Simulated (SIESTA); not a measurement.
# CrN in SIESTA: the effect of starting spin order

CrN:

```xyz
2
Lattice="0.0000 2.1999 2.1999 2.1999 0.0000 2.1999 2.1999 2.1999 0.0000" Properties=species:S:1:pos:R:3 pbc="T T T"
Cr    3.2998    3.2998    3.2998
N     0.0000    0.0000    0.0000
```

The cell comes from a database or a generator and needn't be the stable form of this composition.

Alike in all runs:

- Program: SIESTA 5.4.2
- Task: single point
- Functional: PBEsol
- Potentials or basis: PseudoDojo 0.4 standard (PBEsol files)
- Basis: DZP (energy shift 0.003 Ry; two zetas on semicore shells)
- Grid cutoff: 800 Ry
- Energy shift: 0.003 Ry
- k mesh: 10 × 10 × 10
- Occupations: fermi-dirac, width 0.05 eV

```csv
starting spin order,spin,starting moments,energy over the lowest run (meV/atom),final net moment (μB),final largest site moment (μB)
nm,"collinear spin, zero start","[0.0, 0.0] μB",?,?,?
fm,"collinear spin, ferromagnetic start","[3.0, 0.0] μB",0.0,1.91,2.06
fm_larger,"collinear spin, fm_larger start","[4.5, 0.0] μB",0.0,1.91,2.06
afm,"collinear spin, ferromagnetic start","[3.0, 0.0] μB",0.0,1.91,2.06
```

Task: What does the run with starting spin order nm give?

Result: Energy over the lowest run 152.8 meV/atom; final net moment 0.00 μB; final largest site moment 0.00 μB.

Caveats: a cell with one magnetic atom can't hold antiferromagnetic order, which such compounds often take (some runs).

Timing: 4 timed runs behind this (PBEsol single point; inputs of 2 atoms) needed 2.2 to 3.5 min of wall time each, on one thread of Arm Neoverse V1. Launch command of the longest: `siesta CrN.fdf > CrN.out 2>&1`. The hosts were shared with other jobs, which can slow a run.
